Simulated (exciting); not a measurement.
The system is NbRu.

```
CELL_PARAMETERS angstrom
3.18400 0.00000 0.00000
0.00000 3.18400 0.00000
0.00000 0.00000 3.18400
ATOMIC_POSITIONS crystal
Ru 0.50000 0.50000 0.50000
Nb 0.00000 0.00000 0.00000
```

- Program: exciting sodium
- Task: single point
- Functional: PBEsol
- Potentials or basis: all-electron LAPW+lo, shipped species files, valence relativity iora*
- rgkmax: 9
- k mesh: 8 × 8 × 8
- Occupations: fermi-dirac, width 0.05 eV
- Spin: no spin polarisation
- gmaxvr (cutoff of density and potential): 14 1/bohr
- lmaxapw (and lmaxmat): 10
- lmaxvr: 8
- nempty: 18
- Valence relativity: iora*
- epsengy: 1e-05 Ha
- epspot: 1e-05 Ha
- maxscl: 60
- Muffin-tin radii: Ru 2.3, Nb 2.3 bohr

On this cell: largest force zero by symmetry; band gap on the k mesh none (metal or under the smearing width).

The same run follows on a disturbed copy (atoms moved at random, drawn with an rms of 0.05 Å):

```xyz
2
Lattice="3.1840 0.0000 0.0000 0.0000 3.1840 0.0000 0.0000 0.0000 3.1840" Properties=species:S:1:pos:R:3 pbc="T T T"
Ru    1.6034    1.6182    1.6221
Nb    0.0270   -0.0003    0.0030
```

Problem. What changes?

Solution. The energy (extrapolated to zero smearing) moves by +0.7 meV/atom; largest force 0.074 eV/Å; band gap on the k mesh none (metal or under the smearing width).

Forces on the atoms (eV/Å):
```
Ru   0.029 -0.048 -0.049
Nb  -0.029  0.048  0.049
```

Caveats: the free energy is that total less TS from the occupations.

Time and hardware: of two timed runs behind this (PBEsol single point; inputs of 2 atoms), the shorter needed 94 s of wall time and the longer 11 min, on one thread of Arm Neoverse V1. Launch command: `OMP_NUM_THREADS=1 exciting_smp`. The hosts were shared with other jobs, which can slow a run.
